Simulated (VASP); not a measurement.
# NbRu (P4/mmm) in VASP: notebook, part 2 of 2

VASP 6.6.1.

## Step 4: Single point, PBE

INCAR

```
ADDGRID = False
ALGO = Normal
EDIFF = 1E-6
ENCUT = 220
GGA = PE
ISIF = 2
ISMEAR = -1
LASPH = True
LCHARG = False
LREAL = False
LWAVE = False
NELM = 100
PREC = Accurate
SIGMA = 0.2
```

KPOINTS

```
k-points
0
Gamma
  3 3 3
```

POSCAR

```
NbRu
1.0
    3.0000000000      0.0000000000      0.0000000000
    0.0000000000      3.0000000000      0.0000000000
    0.0000000000      0.0000000000      3.3800000000
Ru Nb
1 1
Direct
    0.5000000000      0.5000000000      0.5000000000
    0.0000000000      0.0000000000      0.0000000000
```

Potentials or basis: VASP PAW PBE potentials, release 64 (Ru, Nb_pv).

The run is started by

```
cat potpaw_PBE.64/Ru/POTCAR potpaw_PBE.64/Nb_pv/POTCAR > POTCAR
mpirun -np 1 vasp_std > vasp.out
```

OUTCAR:

```text
EDIFF = 1E-6
   ENCUT = 220
   GGA = PE
   ISIF = 2
   ISMEAR = -1
   LASPH = True
   LREAL = False
   NELM = 100
   PREC = Accurate

 Found      6 irreducible k-points:

 Following reciprocal coordinates:
            Coordinates               Weight
  0.000000  0.000000  0.000000      1.000000
  0.333333  0.000000  0.000000      4.000000
  0.333333  0.333333  0.000000      4.000000
  0.000000  0.000000  0.333333      2.000000
  0.333333  0.000000  0.333333      8.000000
  0.333333  0.333333  0.333333      8.000000
   k-points           NKPTS =      6   k-points in BZ     NKDIM =      6   number of bands    NBANDS=     13
   number of dos      NEDOS =    301   number of ions     NIONS =      2
   total plane-waves  NPLWV =   4096
   dimension x,y,z NGX =    16 NGY =   16 NGZ =   16
   dimension x,y,z NGXF=    32 NGYF=   32 NGZF=   32
   ions per type =               1   1
   NGX,Y,Z   is equivalent  to a cutoff of   8.87,  8.87,  7.87 a.u.
   NGXF,Y,Z  is equivalent  to a cutoff of  17.73, 17.73, 15.74 a.u.
 SYSTEM =  unknown system
   PREC   = accura    normal or accurate (medium, high low for compatibility)
   ISTART =      0    job   : 0-new  1-cont  2-samecut
   ICHARG =      2    charge: 1-file 2-atom 10-const
   ISPIN  =      1    spin polarized calculation?
   LNONCOLLINEAR =      F non collinear calculations
   LSORBIT =      F    spin-orbit coupling
[... 69 lines left out ...]
      9       7.9570      1.99353
     10       9.4709      0.27456
     11      10.9069      0.00024
     12      12.9742      0.00000
     13      13.1997      0.00000
[... 66 lines left out ...]
  band No.  band energies     occupation
      1     -22.4086      2.00000
      2     -22.4082      2.00000
      3     -22.2123      2.00000
      4       4.9443      2.00000
      5       5.4951      2.00000
      6       5.6039      2.00000
      7       6.1273      2.00000
      8       6.4113      2.00000
      9       6.7470      1.99998
     10       9.5242      0.21730
     11      10.4091      0.00292
     12      11.4901      0.00001
     13      11.8324      0.00000

------------------------ aborting loop because EDIFF is reached ----------------------------------------

  FORCE on cell =-STRESS in cart. coord.  units (eV):
  Direction    XX          YY          ZZ          XY          YZ          ZX
  --------------------------------------------------------------------------------------
  -------------------------------------------------------------------------------------
  Total        3.9174677      3.9174677      0.2695841      0.0000000      0.0000000      0.0000000
  in kB      206.3273485    206.3273485     14.1986062      0.0000000      0.0000000      0.0000000
  external PRESSURE =     142.2844344 kB  Pullay stress =       0.0000000 kB

 VOLUME and BASIS-vectors are now :
 -----------------------------------------------------------------------------
  energy-cutoff  :      220.00
  volume of cell :       30.42
      direct lattice vectors                 reciprocal lattice vectors
     3.000000000  0.000000000  0.000000000     0.333333333  0.000000000  0.000000000
     0.000000000  3.000000000  0.000000000     0.000000000  0.333333333  0.000000000
     0.000000000  0.000000000  3.380000000     0.000000000  0.000000000  0.295857988

 POSITION                                       TOTAL-FORCE (eV/Angst)
 -----------------------------------------------------------------------------------
      1.50000      1.50000      1.69000         0.000000      0.000000      0.000000
      0.00000      0.00000      0.00000         0.000000      0.000000      0.000000
 -----------------------------------------------------------------------------------
    total drift:                                0.000000      0.000000      0.000000

  FREE ENERGIE OF THE ION-ELECTRON SYSTEM (eV)
  ---------------------------------------------------
  free  energy   TOTEN  =       -19.7987549077 eV

  energy  without entropy=      -19.5468817648  energy(sigma->0) =      -19.67281834
```

Hardware: 1 thread of Intel Xeon 6975P-C (Granite Rapids), shared host.

These settings aren't checked as converged: the numbers below hold their error.

Results:

```
Free energy            : -19.7988 eV
Band gap on the k mesh : none (metal or under the smearing width)
```

Caveat: the k mesh is coarse (spacing up to 0.70 Å⁻¹), so the values aren't converged; the cutoff is under 1.25 times the usual one of these potentials, so pressure, stress and relaxed cells hold a basis-set (Pulay) error.

## Step 5: Single point, PBE

INCAR is that of step 4.

KPOINTS is that of step 4.

POSCAR

```
NbRu
1.0
    3.0000000000      0.0000000000      0.0000000000
    0.0000000000      3.0000000000      0.0000000000
    0.0000000000      0.0000000000      3.3800000000
Ru Nb
1 1
Direct
    0.4786630000      0.5121910000      0.5317540000
    0.0009070000     -0.0153960000     -0.0158450000
```

The run is started by

```
cat potpaw_PBE.64/Ru/POTCAR potpaw_PBE.64/Nb_pv/POTCAR > POTCAR
mpirun -np 1 vasp_std > vasp.out
```

The run converged, but some of its settings lie outside the range that counts as converged, so its numbers aren't taken as properties of the crystal.

What came out:

* Free energy: -19.7996 eV
* Largest force: 0.455 eV/Å
* Band gap on the k mesh: none (metal or under the smearing width)

Caveat: the k mesh is coarse (spacing up to 0.70 Å⁻¹), so the values aren't converged; the cutoff is under 1.25 times the usual one of these potentials, so pressure, stress and relaxed cells hold a basis-set (Pulay) error.
